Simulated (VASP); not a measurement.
# KF (Carobbiite) (Fm-3m) in VASP: notebook

One crystal, KF (Carobbiite), is run at these levels: PBEsol; tasks: single point.

Everything below comes from runs of VASP 6.6.1. Logs are shortened: lines on timing, memory, paths and dates and some standing lists are left out, and cuts for length are marked.

## Step 1: The crystal as given

Symmetry: Fm-3m, No. 225, cubic system. Conventional cell: a = 5.344 Å, b = 5.344 Å, c = 5.344 Å, α = 90.00°, β = 90.00°, γ = 90.00°. K (site symmetry m-3m) has 6 F at 2.67 Å as nearest neighbours. F (site symmetry m-3m) has 6 K at 2.67 Å as nearest neighbours.

## Step 2: Single point, PBEsol

Input file INCAR:

```
ADDGRID = F
ALGO = Normal
EDIFF = 1E-6
ENCUT = 220
GGA = PS
ISIF = 2
ISMEAR = 0
LASPH = T
LCHARG = F
LREAL = F
LWAVE = F
NBANDS = 15
NELM = 100
PREC = Accurate
SIGMA = 0.05
```

Input file KPOINTS:

```
k-points
0
Gamma
  8 8 8
```

Input file POSCAR:

```
KF
1.0
    0.0000000000      2.6718500000      2.6718500000
    2.6718500000      0.0000000000      2.6718500000
    2.6718500000      2.6718500000      0.0000000000
K F
1 1
Direct
    0.0000000000      0.0000000000      0.0000000000
    0.5000000000      0.5000000000      0.5000000000
```

Potentials or basis: VASP PAW PBE potentials, release 64 (K_sv, F).

Started as:

```bash
> cat potpaw_PBE.64/K_sv/POTCAR potpaw_PBE.64/F/POTCAR > POTCAR
> mpirun -np 1 vasp_std > vasp.out
```

OUTCAR:

```text
EDIFF = 1E-6
   ENCUT = 220
   GGA = PS
   ISIF = 2
   ISMEAR = 0
   LASPH = T
   LREAL = F
   NELM = 100
   PREC = Accurate

 Found     29 irreducible k-points:

 Following reciprocal coordinates:
            Coordinates               Weight
  0.000000  0.000000  0.000000      1.000000
  0.125000  0.000000  0.000000      8.000000
  0.250000  0.000000  0.000000      8.000000
  0.375000  0.000000  0.000000      8.000000
  0.500000  0.000000  0.000000      4.000000
  0.125000  0.125000  0.000000      6.000000
   k-points           NKPTS =     29   k-points in BZ     NKDIM =     29   number of bands    NBANDS=     15
   number of dos      NEDOS =    301   number of ions     NIONS =      2
   total plane-waves  NPLWV =   5832
   dimension x,y,z NGX =    18 NGY =   18 NGZ =   18
   dimension x,y,z NGXF=    36 NGYF=   36 NGZF=   36
   ions per type =               1   1
   NGX,Y,Z   is equivalent  to a cutoff of   7.92,  7.92,  7.92 a.u.
   NGXF,Y,Z  is equivalent  to a cutoff of  15.84, 15.84, 15.84 a.u.
 SYSTEM =  unknown system
   PREC   = accura    normal or accurate (medium, high low for compatibility)
   ISTART =      0    job   : 0-new  1-cont  2-samecut
   ICHARG =      2    charge: 1-file 2-atom 10-const
   ISPIN  =      1    spin polarized calculation?
   LNONCOLLINEAR =      F non collinear calculations
   LSORBIT =      F    spin-orbit coupling
   LASPH  =      T    aspherical Exc in radial PAW
   ENCUT  =  220.0 eV  16.17 Ry    4.02 a.u.   4.57  4.57  4.57*2*pi/ulx,y,z
   NELM   =    100;   NELMIN=  2; NELMDL= -5     # of ELM steps
   EDIFF  = 0.1E-05   stopping-criterion for ELM
   LREAL  =      F    real-space projection
   EDIFFG = 0.1E-04   stopping-criterion for IOM
   NSW    =      0    number of steps for IOM
   IBRION =     -1    ionic relax: 0-MD 1-quasi-New 2-CG
   NFREE  =      0    steps in history (QN), initial steepest desc. (CG)
   ISIF   =      2    stress and relaxation
   ISYM   =      2    0-nonsym 1-usesym 2-fastsym
   POTIM  = 0.5000    time-step for ionic-motion
   TEBEG  =    0.0;   TEEND  =   0.0 temperature during run
   PSTRESS=    0.0 pullay stress
   NELECT =      16.0000    total number of electrons
   NUPDOWN=      -1.0000    fix difference up-down
   EMIN   =  10.00;   EMAX   =-10.00  energy-range for DOS
   EFERMI =   0.00;   METHOD = LEGACY
   ISMEAR =     0;   SIGMA  =   0.05  broadening in eV -4-tet -1-fermi 0-gaus
   EFERMI_NEDOS =   21; number of points for ismear=-14 and -15
   IALGO  =     38    algorithm
   IMIX   =      4    mixing-type and parameters
     AMIX     =   0.40;   BMIX     =  1.00
     AMIX_MAG =   1.60;   BMIX_MAG =  1.00
  volume/ion in A,a.u.               =      19.07       128.72
  Fermi-wavevector in a.u.,A,eV,Ry     =   1.225442  2.315750 20.431978  1.501708
  Thomas-Fermi vector in A             =   2.360480
   LORBIT       =      0    0 simple, 1 ext, 2 COOP (PROOUT), +10 PAW based schemes
   GGA     = PS    functional components
   LHFCALC =     F    Hartree Fock is set to
   AEXX    =    0.0000 exact exchange contribution
   IVDW    =     0    specifies the selected vdW correction
   LEPSILON=     F    determine dielectric tensor
   LRPA    =     F    only Hartree local field effects (RPA)
 non-spin polarized calculation
 Gauss-broadening in eV      SIGMA  =   0.05
  energy-cutoff  :      220.00
  volume of cell :       38.15
 maximum number of plane-waves:       295
   NGX =  9   NGY =  9   NGZ =  9

 number of electron      16.0000017 magnetization

 Free energy of the ion-electron system (eV)
  ---------------------------------------------------
  ext. energy  EPLUGINS =         0.00000000
  ---------------------------------------------------
  free energy    TOTEN  =        -8.51325905 eV

  energy without entropy =       -8.51325905  energy(sigma->0) =       -8.51325905

 E-fermi :  -3.1614     XC(G=0):  -8.5735

 val. band max:       -3.4487039197   @ k =   0.5000   0.5000   0.0000
 cond. band min:       3.1333684351   @ k =   0.0000   0.0000   0.0000
 fundamental gap:      6.5820723548
 Fermi energy:        -3.1614322450

 k-point     1 :       0.0000    0.0000    0.0000
  band No.  band energies     occupation
      1     -28.8554      2.00000
      2     -22.7010      2.00000
      3     -12.1632      2.00000
      4     -12.1632      2.00000
      5     -12.1632      2.00000
      6      -3.4505      2.00000
      7      -3.4503      2.00000
      8      -3.4503      2.00000
      9       3.1334      0.00000
     10       7.8012      0.00000
     11       7.8012      0.00000
     12       7.8012      0.00000
     13       9.4621      0.00000
     14       9.4621      0.00000
     15      13.9399      0.00000

 k-point     2 :       0.1250    0.0000    0.0000
  band No.  band energies     occupation
      1     -28.8405      2.00000
      2     -22.7116      2.00000
      3     -12.2092      2.00000
      4     -12.1680      2.00000
      5     -12.1680      2.00000
      6      -3.6575      2.00000
      7      -3.4579      2.00000
      8      -3.4578      2.00000
      9       3.5915      0.00000
     10       7.5360      0.00000
     11       8.0139      0.00000
     12       8.0139      0.00000
     13       9.6299      0.00000
     14       9.6299      0.00000
     15      14.7059      0.00000
[... 41 lines left out ...]
      3     -12.4633      2.00000
      4     -12.1963      2.00000
      5     -12.1963      2.00000
      6      -3.9430      2.00000
      7      -3.7289      2.00000
      8      -3.7287      2.00000
      9       6.3053      0.00000
     10       7.5991      0.00000
     11       9.2765      0.00000
     12       9.2766      0.00000
     13      11.5451      0.00000
     14      11.5451      0.00000
     15      13.4434      0.00000

 k-point     6 :       0.1250    0.1250    0.0000
  band No.  band energies     occupation
      1     -28.8367      2.00000
      2     -22.7987      2.00000
      3     -12.1970      2.00000
      4     -12.1970      2.00000
      5     -12.1847      2.00000
      6      -3.8423      2.00000
      7      -3.6413      2.00000
      8      -3.6412      2.00000
      9       3.6917      0.00000
     10       7.2254      0.00000
     11       8.2035      0.00000
     12       8.2035      0.00000
     13       9.6214      0.00000
     14       9.6785      0.00000
     15      14.9581      0.00000

 [... further k-points ...]

------------------------ aborting loop because EDIFF is reached ----------------------------------------

  FORCE on cell =-STRESS in cart. coord.  units (eV):
  Direction    XX          YY          ZZ          XY          YZ          ZX
  --------------------------------------------------------------------------------------
  -------------------------------------------------------------------------------------
  Total      -26.5261163    -26.5261163    -26.5261163      0.0000000      0.0000000      0.0000000
  in kB    -1114.0842577  -1114.0842577  -1114.0842577      0.0000000      0.0000000      0.0000000
  external PRESSURE =   -1114.0842577 kB  Pullay stress =       0.0000000 kB

 VOLUME and BASIS-vectors are now :
 -----------------------------------------------------------------------------
  energy-cutoff  :      220.00
  volume of cell :       38.15
      direct lattice vectors                 reciprocal lattice vectors
     0.000000000  2.671850000  2.671850000    -0.187136254  0.187136254  0.187136254
     2.671850000  0.000000000  2.671850000     0.187136254 -0.187136254  0.187136254
     2.671850000  2.671850000  0.000000000     0.187136254  0.187136254 -0.187136254

 POSITION                                       TOTAL-FORCE (eV/Angst)
 -----------------------------------------------------------------------------------
      0.00000      0.00000      0.00000         0.000000      0.000000      0.000000
      2.67185      2.67185      2.67185        -0.000000     -0.000000     -0.000000
 -----------------------------------------------------------------------------------
    total drift:                               -0.000000      0.000000      0.000000

  FREE ENERGIE OF THE ION-ELECTRON SYSTEM (eV)
  ---------------------------------------------------
  free  energy   TOTEN  =        -8.5132590491 eV

  energy  without entropy=       -8.5132590491  energy(sigma->0) =       -8.51325905
```

Wall time 6.5 s (1 thread of Intel Xeon Platinum 8488C (Sapphire Rapids), shared host); peak memory 0.11 GiB.

The run converged, but a check on its numbers failed (symmetry, net force, bounds or a known fault of this set-up), so they aren't taken as properties of the crystal.

Caveat: the cutoff lies under the usual one of these potentials, so the numbers hold a large basis-set error; the pressure on the cell as given is tens of GPa; the PAW data sets were made with another functional, which shifts forces and pressure a little.

## Step 3: Single point, PBEsol

Changes to INCAR since step 2:

```diff
@@ -3,3 +3,3 @@
 EDIFF = 1E-6
-ENCUT = 220
+ENCUT = 400
 GGA = PS
```

Input file KPOINTS:

```
k-points
0
Gamma
  6 6 6
```

POSCAR is that of step 2.

Potentials or basis: VASP PAW PBE potentials, release 64 (K_sv, F).

Started as:

```bash
> cat potpaw_PBE.64/K_sv/POTCAR potpaw_PBE.64/F/POTCAR > POTCAR
> mpirun -np 1 vasp_std > vasp.out
```

It took 8.1 s on 1 thread of Intel Xeon Platinum 8488C (Sapphire Rapids), shared host; peak memory 0.14 GiB.

These settings aren't checked as converged: the numbers below hold their error.

What came out:

```
Free energy            : -8.5320 eV
Band gap on the k mesh : 6.06 eV, direct
```

Caveat: the cutoff is under 1.25 times the usual one of these potentials, so pressure, stress and relaxed cells hold a basis-set (Pulay) error; the PAW data sets were made with another functional, which shifts forces and pressure a little.

## Step 4: Single point, PBEsol

Changes to INCAR since step 3:

```diff
@@ -3,3 +3,3 @@
 EDIFF = 1E-6
-ENCUT = 400
+ENCUT = 650
 GGA = PS
```

Input file KPOINTS:

```
k-points
0
Gamma
  5 5 5
```

POSCAR is that of step 3.

Started as:

```bash
> cat potpaw_PBE.64/K_sv/POTCAR potpaw_PBE.64/F/POTCAR > POTCAR
> mpirun -np 1 vasp_std > vasp.out
```

Wall time 7.7 s (1 thread of Intel Xeon Platinum 8488C (Sapphire Rapids), shared host); peak memory 0.17 GiB.

The run converged, but some of its settings lie outside the range that counts as converged, so its numbers aren't taken as properties of the crystal.

What came out:

```
Free energy            : -8.5222 eV
Pressure               : -0.7 GPa
Band gap on the k mesh : 6.03 eV, direct
```

Caveat: the PAW data sets were made with another functional, which shifts forces and pressure a little.

(Continued in part 2 of 2.)
